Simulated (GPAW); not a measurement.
Runs of GPAW 26.7.0 on InP. Symmetry: P6_3mc, No. 186, hexagonal system. The conventional cell has a = 4.168 Å, b = 4.168 Å, c = 6.840 Å, α = 90.00°, β = 90.00°, γ = 120.00°. In (site symmetry 3m) is surrounded by 4 P at 2.55 to 2.56 Å. P (site symmetry 3m) is surrounded by 4 In at 2.55 to 2.56 Å. Measurements of this composition are mostly on another form, of space group No. 216.

```tsv
task	level	potentials or basis	spin	cell	optimizer	fmax	max steps	target pressure	band path	gap on the mesh (eV)	pressure (GPa)	largest force (eV/Å)
relaxation of cell and atoms	r2SCAN	GPAW PAW data sets (gpaw-data 1.2.1), pw	off	relaxed	LBFGS	0.02 eV/Å	40	-	-	1.08	0.0	0.01
relaxation of cell and atoms	PBEsol+D3(BJ)	PAW data sets generated in the run's folder for this functional, pw	off	relaxed to -1 GPa	BFGS	0.02 eV/Å	60	-1 GPa	-	0.73	-0.9	-
band structure	PBE	GPAW PAW data sets (gpaw-data 1.2.1), pw	SOC, no magnetisation	as given	-	-	-	-	GMKGALHA,LM,KH	0.62	(b)	0.01
band structure	OLYP	PAW data sets generated in the run's folder for this functional, pw	SOC, no magnetisation	as given	-	-	-	-	GMKGALHA,LM,KH	0.94	(a)	-
relaxation of cell and atoms	r2SCAN+D4	GPAW PAW data sets (gpaw-data 1.2.1), pw	off	relaxed	BFGS	0.02 eV/Å	60	-	-	1.15	0.0	0.01
band structure	M06-L	GPAW PAW data sets (gpaw-data 1.2.1), pw	SOC, no magnetisation	as given	-	-	-	-	GMKGALHA,LM,KH	1.17	-0.1	(c)
```

Alike in all rows: k mesh 5 × 5 × 3; cutoff (eV) 600; smearing fermi-dirac 0.05 eV.

Fill in the values left out.

(a) 2.6; (b) 1.5; (c) 0.02.

Caveats: the real-space grid changes only in steps as the cell moves (some runs); the PAW data sets were made with another functional, which shifts forces and pressure a little (some runs); spin-orbit coupling is left out, which moves the levels of the heavy elements (some runs); spin-orbit coupling was added after a scalar SCF, so levels and gaps hold it while energy, forces, pressure and moments don't (some runs); this program's spin-orbit splittings come out too wide for heavy elements (some runs); the relaxation stopped at its first step, so nothing moved (some runs).

A k mesh can miss the band edges, and rows without SOC leave out spin-orbit coupling on In.

Wall time of the runs with 4 atoms in the input: PBEsol+D3(BJ) cell relaxation, 67 s; r2SCAN cell relaxation, 90 s; OLYP band structure, 3.4 min; PBE band structure, 3.7 min; r2SCAN+D4 cell relaxation, 5.2 min; M06-L band structure, 13 min. They ran on one thread of Arm Neoverse V1 or Arm Neoverse V2. The times give a sense of scale, and aren't a controlled comparison. The hosts were shared with other jobs.
